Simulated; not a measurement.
**Ti₃Nb: what symmetry allows forces and stress to be**

```
CELL_PARAMETERS angstrom
4.18068 -0.00054 -0.02315
-0.00054 4.11868 0.00054
-0.02315 0.00054 4.18068
ATOMIC_POSITIONS crystal
Ti 0.99764 0.49994 0.50718
Ti 0.50187 0.00000 0.50187
Ti 0.50718 0.50006 0.99764
Nb 0.99331 0.00000 0.99331
```

Theory: DFT PBE, scalar-relativistic, plane waves, PAW.

Plane waves to 420 eV, a k mesh through Γ of 10×10×10 on the computed 4-atom cell and Gaussian smearing (0.10 eV); no spin polarisation.

This distorted cell has space group C2, with 2 operations.

Problem. Without a calculation: in which directions can each atom feel a force?

Solution. A force must be left unchanged by every operation that keeps its atom in place, so it lies in the space that those operations leave fixed. Atoms that the group maps onto each other feel forces of one size.
| atom | site symmetry | operations at the site | equivalent to atom | allowed force (Cartesian) |
| --- | --- | --- | --- | --- |
| Ti1 | 1 | 1 | 1 | any direction |
| Ti2 | 2 | 2 | 2 | along (0.71, 0.00, 0.71) |
| Ti3 | 1 | 1 | 1 | any direction |
| Nb4 | 2 | 2 | 4 | along (0.71, 0.00, 0.71) |

That leaves 5 independent force components of 12, tied by 1 condition that the forces sum to zero, so 4 remain. A relaxation in this cell that keeps the symmetry moves the atoms in these directions alone.

Problem. And the stress tensor?

Solution. It must be invariant under the point group, which leaves 4 independent components: xx = zz. Further linear relations between components hold in this frame.

Problem. Do the computed values obey this?

Solution. Yes. Forces (eV/Å):
```
Ti1  0.141  0.001 -0.276
Ti2 -0.164  0.000 -0.164
Ti3 -0.276 -0.001  0.141
Nb4  0.300  0.000  0.300
```

Stress (GPa, compression positive, xx yy zz yz xz xy): -2.23 -2.66 -2.23 -0.01 0.59 0.01. The program imposes the same operations on density, forces and stress, so this confirms the analysis and is no independent test of the calculation.

Cost: the PBE single point behind this (4 atoms in its input) took 99 s of wall time on one thread (processor not recorded). Command: `dft run input.yaml --threads 1 --pin off --max-ram 1331MiB --backend cpu --events-out ev --progress --plain --runs-dir out`. The program was a development build.
